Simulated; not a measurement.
# How the vibrations of Cu$_{3}$Pd change with volume

The calculation used an electronic-structure code, DFT LDA, scalar-relativistic, plane waves, PAW. Plane waves to 420 eV; Γ-centred k mesh 12×12×12; Fermi-Dirac smearing of 0.15 eV. No spin polarisation. Phonons by linear response, acoustic sum rule imposed.

Relaxed structure:
```cif
data_structure
_symmetry_space_group_name_H-M 'Pm-3m'
_symmetry_Int_Tables_number 221
_cell_length_a 3.6127
_cell_length_b 3.6127
_cell_length_c 3.6127
_cell_angle_alpha 90.000
_cell_angle_beta 90.000
_cell_angle_gamma 90.000
_cell_volume 47.15
loop_
_atom_site_label
_atom_site_type_symbol
_atom_site_symmetry_multiplicity
_atom_site_Wyckoff_symbol
_atom_site_fract_x
_atom_site_fract_y
_atom_site_fract_z
_atom_site_occupancy
Cu1 Cu 3 c 0.00000 0.50000 0.50000 1
Pd1 Pd 1 a 0.00000 0.00000 0.00000 1
```

In a metal, frequencies depend on the k mesh and the smearing, soft modes most.

Cells at 0.98 and 1.02 times the equilibrium volume were relaxed in shape and atoms as far as symmetry leaves them free; γ = −d ln ν / d ln V, modes matched by rank.

(1) Give the optical frequencies at Γ (cm⁻¹) at the three volumes and the mode Grüneisen parameters.

(2) What pressures hold the two strained cells, and what bulk modulus follows?

Answers

(1)
```tsv
0.98 V	V	1.02 V	γ	degeneracy
162	155	149	2.07	3
198	190	181	2.19	3
272	260	248	2.36	3
```

(2) 4.21 GPa at 0.98 V and -3.73 GPa at 1.02 V, so B = −dP/d ln V ≈ 198 GPa.

Wall-clock times, where recorded: LDA single point (2 runs, 4 atoms), 8.2 to 11 s each; LDA cell relaxation (4 atoms), 39 s; LDA phonon run (3 runs), 5.1 to 6.6 min each. They ran on one thread of Arm Neoverse V1 or Arm Neoverse V2. Launch command: `dft run input.yaml --threads 1 --pin off --max-ram 3072MiB --backend cpu --events-out ev --progress --plain --runs-dir out`. This isn't a like-for-like benchmark. The hosts were shared, and the program was a development build.
